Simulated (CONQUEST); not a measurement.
The system is FeSi2 (Linzhiite).

```
Fe Si
1.0
     2.68400    0.00000    0.00000
     0.00000    2.68400    0.00000
     0.00000    0.00000    5.12800
Fe Si
1 2
Direct
  0.00000 0.00000 0.00000
  0.50000 0.50000 0.27000
  0.50000 0.50000 0.73000
```

| Item | Value |
| --- | --- |
| Program | CONQUEST 1.3 |
| Task | single point |
| Functional | PBE |
| Potentials or basis | PseudoDojo NC PBE, DZP, grid cutoff 150 Ha |
| k mesh | 10 × 10 × 5 |
| Occupations | fermi-dirac, width 0.05 eV |
| Spin | collinear spin, ferromagnetic start |
| Starting moments | [3.0, 0.0, 0.0] μB |

On this cell: pressure 8.0 GPa; largest force 0.822 eV/Å; net moment 0.10 μB per cell; site moments Fe +0.11; Si -0.01 μB; band gap on the k mesh none (metal or under the smearing width).

The same run follows on a disturbed copy (atoms moved at random, drawn with an rms of 0.05 Å):

```
CELL_PARAMETERS angstrom
2.68400 0.00000 0.00000
0.00000 2.68400 0.00000
0.00000 0.00000 5.12800
ATOMIC_POSITIONS crystal
Fe 0.99065 0.98344 0.00415
Si 0.50864 0.51457 0.26664
Si 0.48977 0.48950 0.73234
```

Problem. What does the disturbed cell give?

Solution. The energy (extrapolated to zero smearing) moves by +21.6 meV/atom; pressure 9.1 GPa; largest force 1.667 eV/Å; net moment 0.11 μB per cell; site moments Fe +0.13; Si -0.01 μB; band gap on the k mesh none (metal or under the smearing width).

Forces in eV/Å, atoms in the order of the input:
```
Fe   0.276  0.546 -0.446
Si  -0.305 -0.509  1.558
Si   0.039 -0.042 -1.109
```

Stress tensor (GPa, compression positive):
```
10.32  0.29 -1.36
 0.29 10.15 -1.80
-1.36 -1.80  6.80
```

Caveats: the basis of atomic orbitals isn't converged, which shifts pressures, moduli and gaps.

Time and hardware: of two timed runs behind this (PBE single point), the shorter took 5.6 min of wall time and the longer 5.8 min, on one thread of Intel Xeon Platinum 8488C (Sapphire Rapids). Launch command: `OMP_NUM_THREADS=1 Conquest`. The hosts were shared with other jobs.
